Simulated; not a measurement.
**ScRu on a mismatched substrate**

The calculation used DFT PBEsol, scalar-relativistic, plane waves, PAW. (420 eV cutoff, 14×14×14 k-mesh, Gaussian smearing of 0.10 eV, no spin polarisation)

Reference structure (relaxed):

```
CELL_PARAMETERS angstrom
3.16653 0.00000 0.00000
0.00000 3.16653 0.00000
0.00000 0.00000 3.16653
ATOMIC_POSITIONS crystal
Sc 0.50000 0.50000 0.50000
Ru 0.00000 0.00000 0.00000
```

The a-b plane is strained alike in both directions, as on a substrate, while c and the atoms relax within the symmetry that the strain leaves. Stress is positive in compression; energies are free energies at the smearing used, per atom. In a metal the modulus and the response of c depend on the k mesh and the smearing, and in simple metals such as Al they can be off by tens of per cent.

| strain (%) | c (Å) | σ in plane (GPa) | ΔE (meV/atom) |
| --- | --- | --- | --- |
| -6.0 | 3.3788 | 17.50 | 106.35 |
| -4.0 | 3.2879 | 12.12 | 47.04 |
| -2.0 | 3.2222 | 5.86 | 11.52 |
| +0.0 | 3.1665 | 0.02 | 0.00 |
| +2.0 | 3.1199 | -5.34 | 10.79 |
| +4.0 | 3.0779 | -10.01 | 41.67 |
| +6.0 | 3.0403 | -14.13 | 90.33 |

**Question.** Get the biaxial modulus twice, from the stresses and from the energies of the innermost pair.

**Answer.** From stress: M = −Δσ/Δε = (5.86 − (-5.34)) / 0.040 = 280 GPa. Two in-plane directions each store σε/2, so the energy density is Mε²: M = (mean ΔE)/(V ε²) = 11.15 meV / (15.875 Å³ × 0.020²) × 0.16022 GPa Å³/meV = 281 GPa. The two agree.

**Question.** How well does Mε², with M from the stresses, predict the outermost points?

**Answer.** 99.9 meV predicted against 106.3 computed at -6.0 %; 99.9 meV predicted against 90.3 computed at +6.0 %. Compression costs more than stretching, the usual sign of bonds that stiffen as they shorten.

**Question.** How does c respond, and up to what thickness can a film with 1 % or 2 % misfit stay coherent on a thick substrate?

**Answer.** c answers with ε_c = −0.81 ε. In an isotropic solid that ratio is 2ν/(1 − ν), so ν = r/(2 + r) = 0.29. A film of thickness h stores Mε²h per area, 28.0 mJ/m² per nm at 1 %. The Matthews–Blakeslee balance for pure edge misfit dislocations, h = b/(8πf(1 + ν)) × (ln(h/b) + 1), with b taken as the in-plane vector a = 3.17 Å, solved by iteration, gives 3.3 nm at f = 1 % and 1.1 nm at 2 %. This is an isotropic estimate in which the moduli cancel; the real Burgers vector, glide system, anisotropy and slow kinetics can shift it by a factor of a few, mostly upward.

Wall-clock times with 2 atoms in the input, where recorded: PBEsol single point, 3.5 s; PBEsol cell relaxation (6 runs), 30 to 36 s each. They ran on one thread (processor not recorded). This isn't a like-for-like benchmark. The program was a development build.
